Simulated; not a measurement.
SO2 on a (111) slab of Pt (Fm-3m (No. 225)), 3 planes, outer planes Pt (top) and Pt (bottom), 1 a cell of 26.7 Å², relaxed and still whole (its atoms last):

```
CELL_PARAMETERS angstrom
5.55573 0.00000 0.00000
-2.77787 4.81140 0.00000
0.00000 0.00000 24.86694
ATOMIC_POSITIONS crystal
Pt 0.33333 0.16667 0.32171
Pt 0.33333 0.66667 0.32171
Pt 0.83333 0.16667 0.32171
Pt 0.83333 0.66667 0.32171
Pt 0.65768 0.31090 0.41360
Pt 0.65616 0.81237 0.41428
Pt 0.15320 0.31090 0.41359
Pt 0.15579 0.81159 0.41653
Pt 0.97064 0.44133 0.51126
Pt 0.98392 0.94653 0.50823
Pt 0.47853 0.45713 0.50186
Pt 0.46253 0.94652 0.50825
O 0.00115 0.05546 0.59135
S 0.87320 0.24651 0.59491
O 0.55425 0.05536 0.59137
```

Computed with DFT PBE+D3(BJ), scalar-relativistic, plane waves, PAW. Settings: cutoff 420 eV, Γ-centred mesh 4×4×1 on the computed 15-atom cell, Gaussian smearing of 0.10 eV; no spin polarisation. A dipole correction removes the field between periodic images along c.

It binds with 1.55 eV a molecule against the clean slab and the free molecule (no zero-point or thermal terms); its shortest contact is O–Pt 2.14 Å. Take first-order desorption with no barrier to adsorption, no reaction on the face and an assumed prefactor of 10^13 s⁻¹.

Task: How long does a molecule stay at 400 K?

Result: τ = ν⁻¹·exp(E/k_BT) with k_BT = 0.0345 eV: E/k_BT = 45.0, so τ ≈ 3×10^6 s. It outlasts a purge of seconds.

Task: Where does its peak lie in a desorption experiment heated at 5 K/s?

Result: The peak obeys E/(k_B·T_p²) = (ν/β)·exp(−E/k_BT_p). Solving gives T_p ≈ 576 K (E/k_BT_p = 31.2). An error of 0.1 eV in E moves it by about 37 K, and larger molecules have larger prefactors, which lowers it.

Task: Is this physisorption or chemisorption?

Result: The tightest contact, S–Pt 2.28 Å, is 0.95 times the sum of covalent radii, and deformation and lateral interaction add up to +0.65 eV. This is chemisorption.

The molecule may also break up before it leaves, which wasn't tried.

Spin polarisation was left out, and a magnetic state may lie lower.

Wall times, where recorded: PBE+D3(BJ) cell relaxation, 2.1 s; PBE+D3(BJ) single point (3 runs, 3 to 15 atoms), 2.5 to 18 s each; PBE+D3(BJ) relaxation (3 runs, 12 to 15 atoms), 22 s to 9.8 min each. They ran on 4 threads of Intel Xeon 6975P-C (Granite Rapids). Launch command: `dft run input.yaml --threads 4 --pin off --max-ram 10240MiB --backend cpu --events-out ev --progress --plain --runs-dir out`. The times give a sense of scale, and aren't a controlled comparison. The hosts were shared with other jobs. The program was a development build.
